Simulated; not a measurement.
The system is Li2O.

```xyz
3
Lattice="0.0000 2.3269 2.3269 2.3269 0.0000 2.3269 2.3269 2.3269 0.0000" Properties=species:S:1:pos:R:3 pbc="T T T"
O     0.0000    0.0000    0.0000
Li    1.1634    1.1634    1.1634
Li    3.4903    3.4903    3.4903
```

The cell comes from a database or a generator and needn't be the stable form of this composition.

```yaml
Program: an electronic-structure code
Task: relaxation of cell and atoms
Functional: BLYP
Dispersion: D4
Potentials_or_basis: built-in PAW
Cutoff: "420 eV (not typed: the program's choice for these potentials)"
k_mesh: 10 × 10 × 10
Occupations: fermi-dirac, width 0.05 eV
Spin: no spin polarisation
```

At the start: volume 8.40 Å³/atom.

How do energy, volume and symmetry change on relaxing?

It ends after 7 steps and the volume is 7.97 Å³/atom (-5.1 %); space group Fm-3m (No. 225, to 0.05 Å).

Step by step:
```tsv
step	energy change (eV)	largest force (eV/Å)	volume (Å³)
1	0.0000	0.0000	25.20
2	-0.0103	0.0000	24.78
3	-0.0201	0.0000	23.94
4	-0.0200	0.0000	23.99
5	-0.0164	0.0000	23.99
6	-0.0168	0.0000	23.92
7	-0.0164	0.0000	23.92
```

Final structure:
```cif
data_structure
_symmetry_space_group_name_H-M 'P 1'
_symmetry_Int_Tables_number 1
_cell_length_a 3.2342
_cell_length_b 3.2342
_cell_length_c 3.2342
_cell_angle_alpha 60.000
_cell_angle_beta 60.000
_cell_angle_gamma 60.000
_cell_volume 23.92
loop_
_atom_site_label
_atom_site_type_symbol
_atom_site_fract_x
_atom_site_fract_y
_atom_site_fract_z
_atom_site_occupancy
O1 O 0.00000 0.00000 0.00000 1
Li1 Li 0.25000 0.25000 0.25000 1
Li2 Li 0.75000 0.75000 0.75000 1
```

Caveat: the plane-wave basis is chosen anew once the cell has moved, so the energies of steps on either side of that aren't comparable; the pressure holds a Pulay correction of +0.6 GPa for the finite cutoff; the PAW data sets come from PBE, with cores solved anew for the run's functional, which leaves a small shift of forces and pressure.

Cost: the BLYP+D4 cell relaxation behind this (3 atoms in its input) took 2.5 s of wall time on 2 threads of AMD EPYC 9R45 (Zen 5), with a peak memory of 0.33 GiB. Command: `dft run input.yaml --threads 2 --pin off --max-ram 5632MiB --backend cpu --events-out ev --progress --plain --runs-dir out`. The host was shared, and the program was a development build.
